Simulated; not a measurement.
Set up this calculation, as the native input.

| Quantity | Value |
| --- | --- |
| Task | single point |
| Functional | PBE |
| Potentials or basis | built-in PAW |
| Cutoff | 420 eV (not typed: the program's choice for these potentials) |
| k mesh | 9 × 9 × 5 |
| Occupations | gaussian, width 0.024 eV |
| Spin | no spin polarisation |

The system is TiSe2.

```xyz
3
Lattice="3.5360 0.0000 0.0000 -1.7680 3.0623 0.0000 0.0000 0.0000 6.0040" Properties=species:S:1:pos:R:3 pbc="T T T"
Se    1.7680    1.0208    4.4718
Se    0.0000    2.0415    1.5322
Ti    0.0000    0.0000    0.0000
```

One way to write it, as run:

input.yaml

```yaml
crystal:
  lattice:
    - [3.536, 0.0, 0.0]
    - [-1.768, 3.0622658278, 0.0]
    - [0.0, 0.0, 6.004]
  atoms:
    - { symbol: Se, position: [0.6666666667, 0.3333333333, 0.7448] }
    - { symbol: Se, position: [0.3333333333, 0.6666666667, 0.2552] }
    - { symbol: Ti, position: [0.0, 0.0, 0.0] }
hamiltonian:
  xc: pbe
  pseudopotentials: { kind: paw }
kpoints:
  mp_grid: { grid: [9, 9, 5] }
scf:
  occupations: { method: gaussian, width: 0.024 }
output:
  forces: true
  stress: true
  eigenvalues: true
  write_density: true
  write_potential: true
  elf: true
  volumetric_format: npy
```

Potentials or basis: built-in PAW.

Launch:

```console
$ dft run input.yaml --threads 2 --pin off --max-ram 5632MiB --backend cpu --events-out ev --progress --plain --runs-dir out
```

It gave:

```yaml
Pressure: 1.4 GPa
Largest_force: 0.073 eV/Å
Band_gap_on_the_k_mesh: none (metal or under the smearing width)
```

Caveat: this functional lacks dispersion, which binds the layers, so the pressure and a relaxed spacing across them are unreliable.

Run time: 9.7 s on 2 threads of Intel(R) Xeon(R) Processor @ 2.50GHz (Skylake/Cascade Lake), with other jobs on the host, peak memory 0.42 GiB.
